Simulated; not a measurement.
RbHS: an elastic constant from a strain scan

The calculation used DFT PBE, scalar-relativistic, plane waves, PAW. Settings: plane waves to 420 eV, k-mesh 8×6×6 (Γ-centred), Gaussian smearing 0.05 eV. No spin polarisation. Energies are free energies at this smearing, counted from the undisturbed cell; pressure is positive in compression.

The undisturbed cell (relaxed at this level; it needn't be the usual structure):

```yaml
crystal:
  lattice:
    - [3.32003, 0.00000, 0.00000]
    - [0.00000, 3.08299, 3.13765]
    - [0.00000, -3.08299, 3.13765]
  atoms:
    - { symbol: Rb, position: [0.00000, 0.62868, 0.62868] }
    - { symbol: H, position: [0.00000, 0.09504, 0.09504] }
    - { symbol: S, position: [0.50000, 0.14428, 0.14428] }
```

The cell is strained by ε times the Voigt pattern (0, 0, 0, 0, 0, 1) (xx, yy, zz, yz, xz, xy; engineering shear) with fractional coordinates fixed. The cell holds 3 atoms in V0 = 64.23 Å³. The stress column is τ = (1/V0) dE/dε, got from the stress tensor σ (compression positive) at each point as −det(1 + εP) σ : P(1 + εP)⁻¹, with P the pattern as a tensor.

| ε | ΔE (meV/atom) | τ (GPa) |
| --- | --- | --- |
| -0.0875 | 4.013 | -0.707 |
| -0.0750 | 2.925 | -0.597 |
| -0.0625 | 2.018 | -0.490 |
| -0.0500 | 1.283 | -0.388 |
| -0.0375 | 0.720 | -0.288 |
| -0.0250 | 0.319 | -0.191 |
| -0.0125 | 0.079 | -0.095 |
| 0.0000 | 0.000 | 0.000 |
| 0.0125 | 0.079 | 0.095 |
| 0.0250 | 0.319 | 0.191 |
| 0.0375 | 0.720 | 0.288 |
| 0.0500 | 1.283 | 0.388 |
| 0.0625 | 2.018 | 0.490 |
| 0.0750 | 2.925 | 0.597 |
| 0.0875 | 4.013 | 0.707 |
| 0.1000 | ? | ? |

Q: Which combination of elastic constants does this scan measure, and how large is it?

A: For small ε, τ = τ0 + Kε with K = pᵀCp, which for this pattern is C66 in the Cartesian frame shown. The parabola through τ at ε = -0.0125, 0 and 0.0125 has slope K = 7.6 GPa at zero. The energies per cell, E = NΔE, of the wider pair ε = ±0.0250 give K = 2[E(ε₊)/ε₊ − E(ε₋)/ε₋]/[(ε₊ − ε₋)V0] = 7.6 GPa, in agreement. These are clamped-ion values.

Q: Predict the withheld row at ε = 0.1000 from the harmonic law, and compare.

A: ΔE = V0(τ0 ε + Kε²/2)/N = 5.088 meV/atom and τ = 0.76 GPa. The calculation gives 5.289 meV/atom and 0.82 GPa, a miss of 3.9 % of the harmonic energy, so the harmonic law still holds here.

Cost: 9 runs of about 2 core-minutes in all, on Intel Xeon Processor @ 2.50GHz (Skylake/Cascade Lake) (shared hosts).